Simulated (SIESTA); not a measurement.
**TaS2 under changes of volume**

One of the cells (20.351 Å³/atom); the others are scaled copies at fixed shape and fractional positions:

```xyz
3
Lattice="1.6688 0.9635 6.3284 -1.6688 0.9635 6.3284 0.0000 -1.9270 6.3284" Properties=species:S:1:pos:R:3 pbc="T T T"
Ta    0.0000    0.0000    3.1658
S     0.0000    0.0000    7.9443
S     0.0000    0.0000   11.0457
```

Measurements of this composition are mostly on another form, of space group No. 194.

```yaml
Program: SIESTA 5.4.2
Functional: LDA
Potentials_or_basis: PseudoDojo 0.4 standard (LDA files)
Basis: DZP (energy shift 0.003 Ry; two zetas on semicore shells)
Grid_cutoff: 800 Ry
Energy_shift: 0.003 Ry
k_mesh: 9 × 9 × 9
Occupations: fermi-dirac, width 0.05 eV
Spin: no spin polarisation
```

| volume (Å³/atom) | energy over the lowest point (meV/atom) | pressure (GPa) | largest force (eV/Å) |
| --- | --- | --- | --- |
| 19.130 | 5.22 | 3.7 | 0.977 |
| 19.537 | 0.00 | 0.6 | 0.600 |
| 19.944 | 2.30 | -2.2 | 0.250 |
| 20.351 | 11.31 | -4.7 | 0.073 |
| 20.758 | 26.34 | -7.0 | 0.372 |
| 21.165 | ? | ? | ? |
| 21.572 | 71.90 | -10.7 | 0.905 |

**Question.** What does the run at 21.165 Å³/atom give?

**Answer.** Energy over the lowest point 46.72 meV/atom; pressure -9.0 GPa; largest force 0.649 eV/Å.

Worked out: A Birch-Murnaghan fit of order 3 (a polynomial in V^(-2/3)) to the other rows has its minimum at 19.61 Å³/atom with B0 = V·E''(V) = 140 GPa and B' = 4.4 at fixed shape and positions, which overstates the stiffness. It gives 46.72 meV/atom at 21.165 Å³/atom, against the run's 46.72, and -dE/dV = -9.0 GPa, against -9.0.

Energies are extrapolated to zero smearing.

Caveats: short orbitals over semicore shells can move pressures by several GPa; the basis of atomic orbitals isn't converged, which shifts pressures, moduli and gaps.

Run times: 7 timed runs behind this (LDA single point; inputs of 3 atoms) took 3.1 to 5.7 min of wall time each (median 3.6 min), on one thread of Intel Xeon Platinum 8488C (Sapphire Rapids). Launch command of the longest: `siesta TaS2.fdf > TaS2.out 2>&1`. The hosts were shared, so the times are rough.
